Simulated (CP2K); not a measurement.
Runs of CP2K 2026.2 on CoO. Symmetry: Fm-3m, No. 225, cubic system. Conventional cell: a = 4.263 Å, b = 4.263 Å, c = 4.263 Å, α = 90.00°, β = 90.00°, γ = 90.00°. Co (site symmetry m-3m) is surrounded by 6 O at 2.13 Å. O (site symmetry m-3m) is surrounded by 6 Co at 2.13 Å. 

| potentials or basis | pressure (GPa) | moment (μB) |
| --- | --- | --- |
| GTH_POTENTIALS Co GTH-PADE-q17, O GTH-PADE-q6; DZVP-MOLOPT-SR-GTH basis | -2.5 | 3.00 |
| POTENTIAL_UZH Co GTH-SCAN-q17, O GTH-SCAN-q6; DZVP-MOLOPT-SR-GTH basis | (b) | 2.99 |
| POTENTIAL_UZH Co GTH-PBE0-q17, O GTH-PBE0-q6; DZVP-MOLOPT-SR-GTH basis | (a) | 2.96 |
| GTH_POTENTIALS Co GTH-BLYP-q17, O GTH-BLYP-q6; DZVP-MOLOPT-SR-GTH basis | -1.5 | 2.99 |
| GTH_POTENTIALS Co GTH-PBE-q17, O GTH-PBE-q6; DZVP-MOLOPT-SR-GTH basis | -1.1 | 2.99 |

Alike in all rows: task band structure; level PBE; spin collinear, ferromagnetic start; cell as given; k mesh 11 × 11 × 11; smearing fermi-dirac 0.05 eV.

**Question.** Estimate the missing entries.

**Answer.** (a) -0.8; (b) -0.6.

Caveats: the basis of atomic orbitals isn't converged, which shifts pressures, moduli and gaps; a cell with one magnetic atom can't hold antiferromagnetic order, which such compounds often take; the potentials were made for another functional, which shifts forces and pressure (some runs).

Cost: 5 timed runs behind this (PBE band structure; inputs of 2 atoms) took 98 s to 2.4 min of wall time each (median 2.3 min), on one thread of Arm Neoverse V2. Launch command: `OMP_NUM_THREADS=1 cp2k.psmp -i coo_bands.inp -o coo_bands.out`. The hosts were shared, so the times are rough.
